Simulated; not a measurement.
Crystal: InTe.

```
Te In
1.0
     0.00000    3.08000    3.08000
     3.08000    0.00000    3.08000
     3.08000    3.08000    0.00000
Te In
1 1
Cartesian
  3.0800 3.0800 3.0800
  0.0000 0.0000 0.0000
```

```yaml
Program: an electronic-structure code
Task: phonons
Functional: PBEsol
Potentials_or_basis: built-in PAW
Cutoff: "420 eV (not typed: the program's choice for these potentials)"
k_mesh: 6 × 6 × 6
Occupations: fermi-dirac, width 0.05 eV
Spin: no spin polarisation
q_mesh: 2 × 2 × 2
Path: "[[\"G\", \"X\", \"W\", \"K\", \"G\", \"L\", \"U\", \"W\", \"L\", \"K\"], [\"U\", \"X\"]]"
Points_for_each_segment_of_the_path: 8
```

Q: Is this structure dynamically stable at this level, and how far does the spectrum reach?

A: Yes, as far as this q mesh shows: no mode on the path is imaginary. The highest frequency is 118 cm⁻¹.

A q mesh this small can miss soft modes between its points.

Caveat: the q mesh is small, so phonon branches between its points and thermal values are rough.

Cost: the PBEsol phonon run behind this needed 20 s on 2 threads of Arm Neoverse V2, with a peak memory of 0.53 GiB. The host was shared, so the time is rough. The program was a development build.
